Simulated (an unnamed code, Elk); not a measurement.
**Code against code: Rh (Fm-3m)**

```
Rh
1.0
     0.00000    1.89785    1.89785
     1.89785    0.00000    1.89785
     1.89785    1.89785    0.00000
Rh
1
Direct
  0.00000 0.00000 0.00000
```

Cell and positions are as listed in the database, not relaxed. Both programs use LDA, scalar-relativistic bands, a 12×12×12 mesh for the density and a 20×20×20 mesh for the levels. Elk 11.2.3 with local patches: APW+lo, RKmax 7.5, extra and conduction local orbitals on the fine mesh. The unnamed code: LAPW with a basis error target of 1 meV/atom.

**Question.** How do the interband spectra along x compare, as means of ε₂ over windows of 3 eV (independent particles; Gaussian lines of σ = 0.15 eV in the unnamed code, Lorentzian lines of half width 0.19 eV in Elk)?

**Answer.** 

| window (eV) | Elk | unnamed code | unnamed code/Elk |
| --- | --- | --- | --- |
| 3 to 6 | 6.47 | 6.14 | 0.95 |
| 6 to 9 | 2.00 | 1.81 | 0.91 |
| 9 to 12 | 2.21 | 2.21 | 1.00 |
| 12 to 15 | 2.27 | 2.27 | 1.00 |
| 15 to 18 | 2.28 | 2.26 | 0.99 |

Lorentzian tails move some weight between windows, most of all next to a gap or a strong peak.

**Question.** And the Drude plasma energy along x?

**Answer.** Elk's sum at the mesh points (smearing 0.19 eV) gives 9.77 eV, the unnamed code's at the mesh points (smearing 0.027 eV) 9.83 eV, and a sum over the unnamed code's slopes with each state quadratic over its cell 9.94 eV. Sums at mesh points hang on mesh and smearing, so their spread is mostly sampling and not basis.

Keep in mind: cell far from its zero-pressure volume under this functional; the listed cell is idealised, measured hot or off later refinements; these sums move with the mesh, by several per cent and more for small sheets.

Wall time: LDA band structure in the unnamed code, 44 s, on one thread of Intel Xeon Platinum 8488C (Sapphire Rapids). The hosts were shared with other jobs. The unnamed code was a development build.
